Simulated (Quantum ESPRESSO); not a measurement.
Input of a Quantum ESPRESSO 7.5 run:

Contents of pw.in:

```
&CONTROL
  calculation = 'scf'
  prefix = 'pwscf'
  outdir = './tmp'
  pseudo_dir = './pseudo'
  tprnfor = .true.
  tstress = .true.
  disk_io = 'low'
/
&SYSTEM
  ibrav = 0
  nat = 2
  ntyp = 2
  ecutwfc = 45
  ecutrho = 360
  nbnd = 9
  occupations = 'smearing'
  smearing = 'fd'
  degauss = 0.00367493
/
&ELECTRONS
  conv_thr = 4d-10
  electron_maxstep = 120
  mixing_beta = 0.5
/
ATOMIC_SPECIES
Si    28.0850 si_pbe_v1.uspp.F.UPF
C     12.0110 c_pbe_v1.2.uspp.F.UPF
CELL_PARAMETERS bohr
   0.0000000000    4.1177132256    4.1177132256
   4.1177132256    0.0000000000    4.1177132256
   4.1177132256    4.1177132256    0.0000000000
ATOMIC_POSITIONS bohr
Si     0.0000000000    0.0000000000    0.0000000000
C      6.1765698383    6.1765698383    6.1765698383
K_POINTS automatic
8 8 8 1 1 1
```

scf2.in

```
&CONTROL
  calculation = 'scf'
  prefix = 'pwscf'
  outdir = './tmp'
  pseudo_dir = './pseudo'
  tprnfor = .true.
  tstress = .true.
  disk_io = 'low'
/
&SYSTEM
  ibrav = 0
  nat = 2
  ntyp = 2
  ecutwfc = 45
  ecutrho = 360
  nbnd = 9
  occupations = 'fixed'
/
&ELECTRONS
  conv_thr = 1d-13
  electron_maxstep = 120
  mixing_beta = 0.5
  startingpot = 'file'
  startingwfc = 'file'
/
ATOMIC_SPECIES
Si    28.0850 si_pbe_v1.uspp.F.UPF
C     12.0110 c_pbe_v1.2.uspp.F.UPF
CELL_PARAMETERS bohr
   0.0000000000    4.1177132256    4.1177132256
   4.1177132256    0.0000000000    4.1177132256
   4.1177132256    4.1177132256    0.0000000000
ATOMIC_POSITIONS bohr
Si     0.0000000000    0.0000000000    0.0000000000
C      6.1765698383    6.1765698383    6.1765698383
K_POINTS automatic
8 8 8 1 1 1
```

File ph.in:

```
dielectric of SiC
&INPUTPH
  prefix = 'pwscf'
  outdir = './tmp'
  tr2_ph = 1d-18
  fildyn = 'dyn'
  niter_ph = 90
  alpha_mix(1) = 0.7
  epsil = .true.
  trans = .false.
  zeu = .true.
/
0.0000000000 0.0000000000 0.0000000000
```

Potentials or basis: GBRV 1.5 PBE.

The run is started by

```sh
$ OMP_NUM_THREADS=1 pw.x -in pw.in > pw.out
$ OMP_NUM_THREADS=1 pw.x -in scf2.in > scf2.out
$ OMP_NUM_THREADS=1 ph.x -in ph.in > ph.out
```

**Question.** Predict the electronic dielectric tensor (diagonal).

**Answer.** 6.94.

**Question.** Predict the Born charges (mean of the diagonal).

**Answer.** Si +2.72; C -2.72 e.

**Question.** What does it give for the pressure?

**Answer.** 3.0 GPa.

Electronic dielectric tensor:
```
6.94 0.00 0.00
0.00 6.94 0.00
0.00 0.00 6.94
```

Caveat: the cell is more than 3 GPa from zero pressure, which shifts response properties.

**What was measured.**

From “Infrared properties of SiC particles”, 1999, arxiv:astro-ph/9903031, for a bulk crystal of SiC: high-frequency dielectric constant 6.49.

A measured high-frequency dielectric constant of SiC is 6.49 (quoted in “Infrared properties of SiC particles”, 1999, arxiv:astro-ph/9903031); the calculated 6.94 misses it by +7.0 %.

Timing: the Quantum ESPRESSO run behind this (2 atoms in its input) took 43 s of wall time on one thread of Arm Neoverse V1. The host was shared with other jobs.
